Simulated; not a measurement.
ZrH under pressure

Level of theory: DFT PBEsol, scalar-relativistic, plane waves, PAW. Settings: 420 eV plane-wave cutoff, Γ-centred 14×14×8 mesh, Fermi-Dirac smearing of 0.15 eV. No spin polarisation. Phonons by linear response, acoustic sum rule imposed.

Relaxed structure:
```
Zr H
1.0
     3.19143    0.00000    0.00000
     0.00000    3.19143    0.00000
     0.00000    0.00000    4.99587
Zr H
2 2
Direct
  0.00000 0.50000 0.00000
  0.50000 0.00000 0.50000
  0.00000 0.00000 0.75000
  0.00000 0.00000 0.25000
```

In a metal, frequencies and elastic constants depend on the k mesh and the smearing, soft modes and shear constants most.

The cell is relaxed again at 5 and 15 GPa. How do volume, gap and optical modes at Γ (cm⁻¹, counted from the lowest optical one; a degenerate one stands once) change?

## Answers

```csv
,0 GPa,5 GPa,15 GPa
V/V0,1.000,0.962,0.901
gap (eV),0.00,0.00,0.00
mode 1,143,147,153
mode 3,191,206,232
mode 4,1201,1251,1333
mode 6,1252,1319,1401
mode 7,1268,1319,1401
mode 8,1268,1319,1436
mode 9,1347,1413,1530
```

Timing: 3 timed runs behind this (PBEsol phonon) needed 1.8 to 2.1 min of wall time each, on one thread of Arm Neoverse V2. Launch command: `dft run input.yaml --threads 1 --pin off --max-ram 3072MiB --backend cpu --events-out ev --progress --plain --runs-dir out`. The hosts were shared with other jobs. The program was a development build.
